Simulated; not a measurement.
The system is MnNi3.

```
Ni Mn
1.0
     3.59300    0.00000    0.00000
     0.00000    3.59300    0.00000
     0.00000    0.00000    3.59300
Ni Mn
3 1
Direct
  0.50000 0.50000 0.00000
  0.50000 0.00000 0.50000
  0.00000 0.50000 0.50000
  0.00000 0.00000 0.00000
```

```yaml
Program: an electronic-structure code
Task: relaxation of cell and atoms
Functional: PBE
Dispersion: D4
Potentials_or_basis: built-in PAW
Cutoff: "420 eV (not typed: the program's choice for these potentials)"
k_mesh: 7 × 7 × 7
Occupations: fermi-dirac, width 0.05 eV
Spin: collinear spin, ferromagnetic start
Starting_moments: "[1.0, 1.0, 1.0, 4.0] μB"
```

At the start: volume 11.60 Å³/atom.

Q: Where does the relaxation end?

A: It ends after 5 steps and the volume is 10.98 Å³/atom (-5.3 %); space group Pm-3m (No. 221, to 0.05 Å); moment 4.69 μB per cell.

Step by step:
| step | energy change (eV) | largest force (eV/Å) | volume (Å³) |
| --- | --- | --- | --- |
| 1 | 0.0000 | 0.0000 | 46.38 |
| 2 | -0.0616 | 0.0000 | 44.98 |
| 3 | -0.0771 | 0.0000 | 43.78 |
| 4 | -0.0773 | 0.0000 | 43.91 |
| 5 | -0.0761 | 0.0000 | 43.91 |

Final structure:
```
CELL_PARAMETERS angstrom
3.52788 0.00000 0.00000
0.00000 3.52788 0.00000
0.00000 0.00000 3.52788
ATOMIC_POSITIONS crystal
Ni 0.50000 0.50000 0.00000
Ni 0.50000 0.00000 0.50000
Ni 0.00000 0.50000 0.50000
Mn 0.00000 0.00000 0.00000
```

Caveat: the plane-wave basis is chosen anew once the cell has moved, so the energies of steps on either side of that aren't comparable; pairwise dispersion overbinds metals, which lowers pressure and volume.

The PBE+D4 cell relaxation behind this (4 atoms in its input) took 36 s of wall time on 2 threads of Intel Xeon at 2.7 GHz, with a peak memory of 0.42 GiB. The command was `dft run input.yaml --threads 2 --pin off --max-ram 5632MiB --backend cpu --events-out ev --progress --plain --runs-dir out`. The host was shared, and the program was a development build.
